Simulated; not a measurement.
## As₂Se: pressure against volume

As₂Se, I4_1/amd, a = 7.080 Å, c = 5.279 Å. The structure is a Materials Project entry; whether it is the stable form wasn't checked. The program: PBE, PAW, 420 eV, Γ-centred 8×8×8 mesh on 6 atoms, Gaussian smearing 0.10 eV; no spin polarisation. Shape and atoms are relaxed at each volume; pressure is positive in compression.

```tsv
V (Å³/atom)	P (GPa)
20.728	?
21.390	2.14
22.051	0.00
22.713	-1.83
23.374	-3.40
```

Take V0 = 22.051 Å³/atom, fit the third-order Birch–Murnaghan form to the other rows, and predict the missing pressure.

With the Eulerian strain f = ½[(V0/V)^(2/3) − 1] and y = P/[3f(1 + 2f)^(5/2)], the form is the line y = B0 + 1.5 B0 (B0′ − 4) f. Rows (f, y): 0.01025, 66.2; -0.00976, 65.7; -0.01905, 65.6. Means f = -0.006187, y = 65.833; Σ(Δf)² = 0.0004484, ΣΔfΔy = 0.009505; the slope is their ratio. y = 65.96 + 21.20 f GPa, so B0 = 66.0 GPa and B0′ = 4 + 2 × (21.20)/(3 × 65.96) = 4.21. At V = 20.728, f = 0.02106, y = 66.41 and P = 4.65 GPa. The run gave 4.62 GPa, so the fit is 0.03 GPa too high, a small miss on the scale of the series. The form still works here, 33 % of the fitted range beyond its end.

The pressure rises faster on compression than it falls on expansion, the usual anharmonicity of a bonded solid: short-range repulsion between overlapping shells steepens as atoms approach, while the bonding attraction weakens as they separate. A bulk modulus of 66.0 GPa is high for an arsenic chalcogenide. Molecular and layered members of the family are much softer, because their weak intermolecular or interlayer contacts take up most of the initial compression, and they usually stiffen rapidly as those contacts close. The modulus together with a B0′ near 4 therefore suggests a connected covalent network in which compression has to strain As–Se or As–As bonds directly.

B0 is the firmer of the two parameters. B0′ rests on small differences in y, comparable to the effect of rounding the pressures, and the overshoot at the withheld volume points to a value somewhat closer to 4. The good prediction thus supports smooth compression over this narrow range more than it does the exact curvature. How the strain divides between a and c can't be read from these pressures.

Wall time of the runs with 6 atoms in the input, where recorded: PBE fixed-volume relaxation (4 runs), 1.8 to 2.3 min each on one thread of Intel Xeon at 2.7 GHz; PBE cell relaxation, 3.7 min on one thread of AMD EPYC 7571. Launch command: `dft run input.yaml --threads 1 --pin off --max-ram 2560MiB --backend cpu --events-out ev --progress --plain --runs-dir out`. This isn't a like-for-like benchmark. The hosts were shared, so the times are rough. The program was a development build.
